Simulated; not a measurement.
## BaCu2S2, one structure, two calculations

Cell: a measured structure from the Crystallography Open Database (COD), ions relaxed with PBE at fixed cell.

```cif
data_BaCu2S2
_symmetry_space_group_name_H-M 'Pnma'
_symmetry_Int_Tables_number 62
_cell_length_a 9.2458
_cell_length_b 4.0389
_cell_length_c 10.3523
_cell_angle_alpha 90.000
_cell_angle_beta 90.000
_cell_angle_gamma 90.000
loop_
_atom_site_label
_atom_site_type_symbol
_atom_site_symmetry_multiplicity
_atom_site_Wyckoff_symbol
_atom_site_fract_x
_atom_site_fract_y
_atom_site_fract_z
Ba Ba 4 c 0.2408 0.7500 0.6758
Cu5 Cu 4 c 0.0564 0.7500 0.3860
Cu9 Cu 4 c 0.5831 0.7501 0.5441
S13 S 4 c 0.5200 0.2500 0.6674
S17 S 4 c 0.1569 0.2500 0.4591
```

One atom of each set is listed; the run and its k-mesh use a cell of 20 atoms with edges of 9.25, 10.35, 4.04 Å.

First run. The numbers come from a DFT calculation (PBE, plane waves and PAW, scalar-relativistic, 420 eV cutoff, Γ-centred 3×3×7 k-points, Fermi–Dirac smearing 0.02 eV).

```csv
site,V_zz (10²¹ V/m²),η
Ba,-5.99,0.17
Cu5,-2.41,0.78
Cu9,0.91,0.97
S13,-7.03,0.95
S17,-4.03,0.66
```

Second run. The same atoms and settings, except that the functional is r2SCAN and the cutoff is 500 eV.

(1) What does the second run give?

Answers

(1) 

```csv
site,V_zz,η,change of V_zz
Ba,-6.48,0.10,-0.49
Cu5,-2.86,0.98,-0.45
Cu9,-1.00,0.88,–
S13,-6.66,0.98,+0.37
S17,-3.81,0.65,+0.22
```

The largest change of V_zz along a kept axis is on Ba, from -5.99 to -6.48. In per cent, |V_zz| changes by +8 on Ba, +19 on Cu, -5 on S (all sites that start above 0.5, bar those whose gradient vanishes or changes sign or whose main axis turns by over 40°). Where |V_zz| stays above 0.1 and the axes keep their order, η moves most on Cu5, from 0.78 to 0.98. On Cu9 the largest principal value lies along another axis in the second run, so the two V_zz can't be compared directly.

For the first run: Without spin–orbit coupling (the program notes it for Ba) the gradients can shift by some per cent, and by up to a factor of two, as the program warns. With a gap of 0.9 eV on this mesh, small gradients can still move by 0.1 × 10²¹ V/m² or more as the k-mesh gets denser.
For the second run: Without spin–orbit coupling (the program notes it for Ba) the gradients can shift by some per cent, and by up to a factor of two, as the program warns.

Time and hardware: of two timed runs behind this (inputs of 20 atoms), the shorter took 4.8 min of wall time and the longer 6.6 min, on one thread of Intel Xeon Platinum 8259CL (Skylake/Cascade Lake). Launch command: `dft run input.yaml --threads 1 --pin off --max-ram 3072MiB --backend cpu --events-out ev --progress --plain --runs-dir out`. The hosts were shared, so the times are rough. The program was a development build.
